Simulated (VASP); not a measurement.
# Mg2Si (Fm-3m) in VASP: a series of runs

Runs on Mg2Si. Level: RPBE. Tasks: single point, relaxation of cell and atoms.

Everything below comes from runs of VASP 6.6.1. Logs are shortened: lines on timing, memory, paths and dates and some standing lists are left out, and cuts for length are marked.

## Step 1: The cell of the first run

It takes space group Fm-3m (No. 225, cubic). Conventional cell: a = 6.420 Å, b = 6.420 Å, c = 6.420 Å, α = 90.00°, β = 90.00°, γ = 90.00°. Within 3.7 Å of Mg (site symmetry -43m) lie 4 Si at 2.78 Å and 6 Mg at 3.21 Å. Within 3.7 Å of Si (site symmetry m-3m) lie 8 Mg at 2.78 Å.

## Step 2: Single point, RPBE

The input, INCAR:

```
SYSTEM = Mg2Si
ALGO = Normal
EDIFF = 1E-6
ENCUT = 520
GGA = RP
ISIF = 2
ISMEAR = 0
LASPH = .True.
LCHARG = .False.
LREAL = .False.
LWAVE = .False.
NBANDS = 11
NELM = 100
PREC = Accurate
SIGMA = 0.01
```

The input, KPOINTS:

```
k-points
0
Gamma
  10 10 10
  0 0 0
```

The input, POSCAR:

```
Mg2Si
1.0
    0.0000000000      3.2101991526      3.2101991526
    3.2101991526      0.0000000000      3.2101991526
    3.2101991526      3.2101991526      0.0000000000
Mg Si
2 1
Direct
    0.2500000000      0.2500000000      0.2500000000
    0.7500000000      0.7500000000      0.7500000000
    0.0000000000      0.0000000000      0.0000000000
```

Potentials or basis: VASP PAW PBE potentials, release 64 (Mg, Si).

Started as:

```sh
cat potpaw_PBE.64/Mg/POTCAR potpaw_PBE.64/Si/POTCAR > POTCAR
mpirun -np 1 vasp_std > vasp.out
```

OUTCAR:

```text
SYSTEM = Mg2Si
   EDIFF = 1E-6
   ENCUT = 520
   GGA = RP
   ISIF = 2
   ISMEAR = 0
   LASPH = .True.
   LREAL = .False.
   NELM = 100
   PREC = Accurate

 ion  position               nearest neighbor table
   1  0.250  0.250  0.250-   3 2.78   3 2.78   3 2.78   3 2.78   2 3.21   2 3.21   2 3.21   2 3.21
                             2 3.21   2 3.21
   2  0.750  0.750  0.750-   3 2.78   3 2.78   3 2.78   3 2.78   1 3.21   1 3.21   1 3.21   1 3.21
                             1 3.21   1 3.21
   3  0.000  0.000  0.000-   2 2.78   2 2.78   2 2.78   1 2.78   2 2.78   1 2.78   1 2.78   1 2.78

  LATTYP: Found a face centered cubic cell.
 ALAT       =     6.4203983052

  Lattice vectors:

 A1 = (   0.0000000000,   3.2101991526,   3.2101991526)
 A2 = (   3.2101991526,   0.0000000000,   3.2101991526)
 A3 = (   3.2101991526,   3.2101991526,   0.0000000000)

Analysis of symmetry for initial positions (statically):
=====================================================================
 Subroutine PRICEL returns:
 Original cell was already a primitive cell.

 Routine SETGRP: Setting up the symmetry group for a
 face centered cubic supercell.

 Subroutine GETGRP returns: Found 48 space group operations
 (whereof 48 operations were pure point group operations)
 out of a pool of 48 trial point group operations.

The static configuration has the point symmetry O_h .

Analysis of symmetry for dynamics (positions and initial velocities):
=====================================================================
 Subroutine PRICEL returns:
 Original cell was already a primitive cell.

 Routine SETGRP: Setting up the symmetry group for a
 face centered cubic supercell.

 Subroutine GETGRP returns: Found 48 space group operations
 (whereof 48 operations were pure point group operations)
 out of a pool of 48 trial point group operations.

The dynamic configuration has the point symmetry O_h .

 Subroutine INISYM returns: Found 48 space group operations
 (whereof 48 operations are pure point group operations),
 and found     1 'primitive' translations

----------------------------------------------------------------------------------------

                                     Primitive cell

  volume of cell :      66.1646

  direct lattice vectors                    reciprocal lattice vectors
     0.000000000  3.210199153  3.210199153    -0.155753577  0.155753577  0.155753577
     3.210199153  0.000000000  3.210199153     0.155753577 -0.155753577  0.155753577
[... 93 lines left out ...]
   ISIF   =      2    stress and relaxation
   ISYM   =      2    0-nonsym 1-usesym 2-fastsym
   POTIM  = 0.5000    time-step for ionic-motion
   TEBEG  =    0.0;   TEEND  =   0.0 temperature during run
   PSTRESS=    0.0 pullay stress
   NELECT =       8.0000    total number of electrons
   NUPDOWN=      -1.0000    fix difference up-down
   EMIN   =  10.00;   EMAX   =-10.00  energy-range for DOS
   EFERMI =   0.00;   METHOD = LEGACY
   ISMEAR =     0;   SIGMA  =   0.01  broadening in eV -4-tet -1-fermi 0-gaus
   EFERMI_NEDOS =   21; number of points for ismear=-14 and -15
   IALGO  =     38    algorithm
   IMIX   =      4    mixing-type and parameters
     AMIX     =   0.40;   BMIX     =  1.00
     AMIX_MAG =   1.60;   BMIX_MAG =  1.00
  volume/ion in A,a.u.               =      22.05       148.83
  Fermi-wavevector in a.u.,A,eV,Ry     =   0.809524  1.529778  8.916285  0.655328
  Thomas-Fermi vector in A             =   1.918530
   LORBIT       =      0    0 simple, 1 ext, 2 COOP (PROOUT), +10 PAW based schemes
   GGA     = RP    functional components
   LHFCALC =     F    Hartree Fock is set to
   AEXX    =    0.0000 exact exchange contribution
   IVDW    =     0    specifies the selected vdW correction
   LEPSILON=     F    determine dielectric tensor
   LRPA    =     F    only Hartree local field effects (RPA)
 non-spin polarized calculation
 Gauss-broadening in eV      SIGMA  =   0.01
  energy-cutoff  :      520.00
  volume of cell :       66.16
 maximum number of plane-waves:      1807
 NGX is ok and might be reduce to    36
   NGX = 17   NGY = 17   NGZ = 17

 number of electron       8.0000000 magnetization

 Free energy of the ion-electron system (eV)
  ---------------------------------------------------
  ext. energy  EPLUGINS =         0.00000000
  ---------------------------------------------------
  free energy    TOTEN  =        -8.30732250 eV

  energy without entropy =       -8.30732250  energy(sigma->0) =       -8.30732250

 E-fermi :   3.5366     XC(G=0):  -8.5815

 val. band max:        3.4752080246   @ k =   0.0000   0.0000   0.0000
 cond. band min:       3.7562712767   @ k =   0.5000   0.5000   0.0000
 fundamental gap:      0.2810632521
 Fermi energy:         3.5365833174

 k-point     1 :       0.0000    0.0000    0.0000
  band No.  band energies     occupation
      1      -5.4708      2.00000
      2       3.4752      2.00000
      3       3.4752      2.00000
      4       3.4752      2.00000
      5       5.2642      0.00000
      6       6.0291      0.00000
      7       6.0291      0.00000
      8       6.0291      0.00000
      9       9.0735      0.00000
     10       9.0735      0.00000
     11       9.8313      0.00000
[... 309 lines left out ...]
 k-point    24 :       0.4000    0.3000    0.0000
  band No.  band energies     occupation
      1      -4.1562      2.00000
      2      -0.0002      2.00000
      3       1.5231      2.00000
      4       1.8802      2.00000
      5       4.3300      0.00000
      6       4.8330      0.00000
      7       8.8274      0.00000
      8       8.9598      0.00000
      9      10.8896      0.00000
     10      11.2053      0.00000
     11      12.6541      0.00000

 [... further k-points ...]
[... 5 lines left out ...]
  --------------------------------------------------------------------------------------
  -------------------------------------------------------------------------------------
  Total       -0.0943031     -0.0943031     -0.0943031     -0.0000000     -0.0000000     -0.0000000
  in kB       -2.2835505     -2.2835505     -2.2835505     -0.0000000     -0.0000000     -0.0000000
  external PRESSURE =      -2.2835505 kB  Pullay stress =       0.0000000 kB

 VOLUME and BASIS-vectors are now :
 -----------------------------------------------------------------------------
  energy-cutoff  :      520.00
  volume of cell :       66.16
      direct lattice vectors                 reciprocal lattice vectors
     0.000000000  3.210199153  3.210199153    -0.155753577  0.155753577  0.155753577
     3.210199153  0.000000000  3.210199153     0.155753577 -0.155753577  0.155753577
     3.210199153  3.210199153  0.000000000     0.155753577  0.155753577 -0.155753577

 POSITION                                       TOTAL-FORCE (eV/Angst)
 -----------------------------------------------------------------------------------
      1.60510      1.60510      1.60510         0.000000      0.000000     -0.000000
      4.81530      4.81530      4.81530        -0.000000     -0.000000      0.000000
      0.00000      0.00000      0.00000        -0.000000     -0.000000     -0.000000
 -----------------------------------------------------------------------------------
    total drift:                               -0.000000     -0.000000     -0.000000

  FREE ENERGIE OF THE ION-ELECTRON SYSTEM (eV)
  ---------------------------------------------------
  free  energy   TOTEN  =        -8.3073224990 eV

  energy  without entropy=       -8.3073224990  energy(sigma->0) =       -8.30732250
```

stdout:

```text
POSCAR found type information on POSCAR MgSi
 POSCAR found :  2 types and       3 ions
 scaLAPACK will be used
 -----------------------------------------------------------------------------
|                                                                             |
|                                                                             |
|     You enforced a specific xc type in the INCAR file but a different       |
|     I HOPE YOU KNOW WHAT YOU ARE DOING!                                     |
|                                                                             |
 -----------------------------------------------------------------------------

 LDA part: xc-table for (Slater+PW92), standard interpolation
 POSCAR, INCAR and KPOINTS ok, starting setup
 FFT: planning ... GRIDC
 FFT: planning ... GRID_SOFT
 FFT: planning ... GRID
 WAVECAR not read
 entering main loop
```

Run time: 29 s. Hardware: 1 thread of Intel Xeon 6975P-C, shared host; peak memory 0.22 GiB.

What came out:

```
Free energy            : -8.3073 eV
Pressure               : -0.2 GPa
Band gap on the k mesh : 0.28 eV (least direct gap 1.79 eV)
```

Levels at points of the mesh, in eV from the valence-band top:
```csv
k point,band 2,band 3,band 4,band 5,band 6,band 7
"(0.00, 0.00, 0.00)",0.00,0.00,0.00,1.79,2.55,2.55
"(0.50, 0.00, 0.00)",-4.62,-0.69,-0.69,1.22,2.56,2.56
"(0.50, 0.50, 0.00)",-4.31,-1.89,-1.89,0.28,0.44,7.80
```

Caveat: the PAW data sets were made with another functional, which shifts forces and pressure a little. A k mesh can miss the band edges.

## Step 3: Relaxation of cell and atoms, RPBE

This run uses another cell than the first one, of 21.34 Å³/atom.

The input, INCAR:

```
PREC = Accurate
ENCUT = 600
EDIFF = 1E-7
ISMEAR = 0
SIGMA = 0.01
LREAL = F
LASPH = T
NELM = 60
ALGO = Normal
ISIF = 3
LWAVE = F
LCHARG = F
GGA = RP
IBRION = 2
NSW = 100
EDIFFG = -0.005
```

The input, KPOINTS:

```
regular mesh
0
Gamma
  10 10 10
```

The input, POSCAR:

```
Mg2Si
1.0
    0.0000000000      3.1750000000      3.1750000000
    3.1750000000      0.0000000000      3.1750000000
    3.1750000000      3.1750000000      0.0000000000
Mg Si
2 1
Direct
    0.2500000000      0.2500000000      0.2500000000
    0.7500000000      0.7500000000      0.7500000000
    0.0000000000      0.0000000000      0.0000000000
```

Potentials or basis: VASP PAW PBE potentials, release 64 (Mg, Si).

Started as:

```sh
cat potpaw_PBE.64/Mg/POTCAR potpaw_PBE.64/Si/POTCAR > POTCAR
mpirun -np 1 vasp_std > vasp.out
```

Run time: 58 s. Hardware: 1 thread of Intel Xeon 6975P-C, shared host; peak memory 0.23 GiB.

The run converged. Its results:

- Free energy: -8.3077 eV
- Relaxed volume: 21.96 Å³/atom
- Relaxed cell: a = 4.533 Å, b = 4.533 Å, c = 4.533 Å, α = 60.00°, β = 60.00°, γ = 60.00°
- Space group after relaxing (to 0.1 Å): Fm-3m (No. 225)
- Energy gained by relaxing: 3.0 meV/atom
- Ionic steps: 3
- Pressure after relaxing: 0.0 GPa
- Band gap on the k mesh: 0.28 eV (least direct gap 1.82 eV)

Step by step:
```csv
step,energy change (eV),largest force (eV/Å),pressure (GPa),volume (Å³)
1,0.0000,0.0000,1.59,64.01
2,-0.0089,0.0000,-0.10,66.00
3,-0.0089,0.0000,0.00,65.87
```

Final structure:
```yaml
crystal:
  lattice:
    - [0.00000, 3.20540, 3.20540]
    - [3.20540, 0.00000, 3.20540]
    - [3.20540, 3.20540, 0.00000]
  atoms:
    - { symbol: Mg, position: [0.25000, 0.25000, 0.25000] }
    - { symbol: Mg, position: [0.75000, 0.75000, 0.75000] }
    - { symbol: Si, position: [0.00000, 0.00000, 0.00000] }
```

Levels at points of the mesh, in eV from the valence-band top:
```
           k point  band 1  band 2  band 3  band 4  band 5  band 6  band 7  band 8
(0.00, 0.00, 0.00)   -8.96    0.00    0.00    0.00    1.82    2.56    2.56    2.56
(0.50, 0.00, 0.00)   -7.59   -4.64   -0.69   -0.69    1.24    2.56    2.56    5.02
(0.50, 0.50, 0.00)   -7.06   -4.32   -1.90   -1.90    0.28    0.44    7.83    7.83
```

Caveat: the PAW data sets were made with another functional, which shifts forces and pressure a little. RPBE and its kin give volumes clearly too large for solids.
